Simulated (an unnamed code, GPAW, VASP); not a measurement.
# SiC: programs and potentials compared

```
CELL_PARAMETERS angstrom
0.00000 2.17900 2.17900
2.17900 0.00000 2.17900
2.17900 2.17900 0.00000
ATOMIC_POSITIONS crystal
Si 0.00000 0.00000 0.00000
C 0.75000 0.75000 0.75000
```

Alike in all runs: task single point; functional PBE; k mesh 10 × 10 × 10; occupations gaussian, width 0.024 eV; no spin polarisation; no spin-orbit coupling. Pressure is positive in compression and, in plane waves, holds the error of the finite cutoff.

```csv
program and potentials,plane-wave cutoff (eV),notes,band gap (eV),pressure (GPa)
"GPAW, GPAW PAW data sets (gpaw-data 1.2.1)",800,-,1.35,4.51
"unnamed code, all-electron LAPW, scalar-relativistic",-,-,1.36,3.28
"VASP, PBE PAW files C, Si, 520 eV",520,-,?,?
```

Estimate from the other rows what the run with VASP, PBE PAW files C, Si, 520 eV gave.

Band gap 1.36 eV; pressure 3.21 GPa. The other rows, which needn't bracket it: band gap 1.35 to 1.36; pressure 3.28 to 4.51.

How long it took:

|  | GPAW | unnamed code | VASP |
| --- | --- | --- | --- |
| wall time | - | 12 s | - |
| run on | 1 thread | 1 thread | 1 core |
| processor | Intel Xeon Platinum 8488C (Sapphire Rapids) | Intel Xeon at 2.5 GHz (Skylake/Cascade Lake) | Intel Xeon Platinum 8559C (Emerald Rapids) |
| launch command | `OMP_NUM_THREADS=1 python run.py` | `dft run input.yaml --threads 1 --pin off --max-ram 3072MiB --backend cpu --events-out ev --progress --plain --runs-dir out` | `mpirun -np 1 vasp_std > vasp.out` |

Each run was timed once on a shared host, so it is rough. A time includes anything else that the run computed. The unnamed code was a development build.
